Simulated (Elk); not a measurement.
**TiNi: Fourier components of the all-electron density**

```
Ti Ni
1.0
     3.01500    0.00000    0.00000
     0.00000    3.01500    0.00000
     0.00000    0.00000    3.01500
Ti Ni
1 1
Direct
  0.50000 0.50000 0.50000
  0.00000 0.00000 0.00000
```

Atom numbers follow the list: Ti1, Ni2.

The geometry is COD entry 1100132, unchecked; take it as a test cell.

Method: Elk 11.2.3 with local patches, DFT, PBE, all-electron APW+lo, Dirac cores, scalar-relativistic bands.

Settings: a Γ-centred 11×11×11 k mesh, Fermi–Dirac smearing of 0.0816 eV, R·Kmax = 8 on the mean sphere radius, lmax = 10, spin-polarised from start moments Ni2 up (the moments died away, and the run ended non-magnetic); no run of a second program bears this one out, and levels, gaps and moments can depend on Elk's basis and start.

|F| is in electrons for the cell listed above (2 atoms), for atoms at rest (no thermal factor, no anomalous dispersion); h k l refer to that cell's reciprocal vectors, one member of each set of equal d and |F|.

```csv
h k l,count,d (Å),sin θ/λ (1/Å),F modulus (e)
1 0 0,6,3.0150,0.166,6.49
0 1 -1,12,2.1319,0.235,35.69
1 1 -1,8,1.7407,0.287,5.49
2 0 0,6,1.5075,0.332,29.89
1 0 2,24,1.3483,0.371,4.88
1 1 2,24,1.2309,0.406,26.12
0 2 -2,12,1.0660,0.469,23.33
1 2 -2,24,1.0050,0.498,3.79
0 3 0,6,1.0050,0.498,3.81
3 0 -1,24,0.9534,0.524,21.23
3 1 1,24,0.9091,0.550,?
2 -2 2,8,0.8704,0.574,19.68
2 3 0,24,0.8362,0.598,?
1 -2 -3,48,0.8058,0.621,18.42
0 4 0,6,0.7537,0.663,17.38
2 -2 -3,24,0.7312,0.684,2.27
4 0 1,24,0.7312,0.684,2.29
4 1 -1,24,0.7106,0.704,16.58
3 3 0,12,0.7106,0.704,16.59
3 3 1,24,0.6917,0.723,2.03
2 4 0,24,0.6742,0.742,15.90
2 4 -1,48,0.6579,0.760,?
2 -3 3,24,0.6428,0.778,15.33
2 -4 -2,24,0.6154,0.812,14.82
3 4 0,24,0.6030,0.829,1.54
5 0 0,6,0.6030,0.829,1.56
3 -4 -1,48,0.5913,0.846,14.38
5 0 -1,24,0.5913,0.846,14.37
1 1 5,24,0.5802,0.862,1.45
3 -3 3,8,0.5802,0.862,1.43
```

Question: Fill in the row 2 4 -1.

Answer: |F| = 1.84 e.

Question: Fill in the row 3 1 1.

Answer: |F| = 3.33 e.

Question: Fill in the row 2 3 0.

Answer: |F| = 2.92 e.

Question: What is F(000)?

Answer: The number of electrons in the cell, 50.

Time and hardware: the Elk run behind this (2 atoms in its input) took 6.7 min (wall time) on one thread of Arm Neoverse N1. Launch command: `OMP_NUM_THREADS=1 elk`. The host was shared with other jobs, which can slow a run.
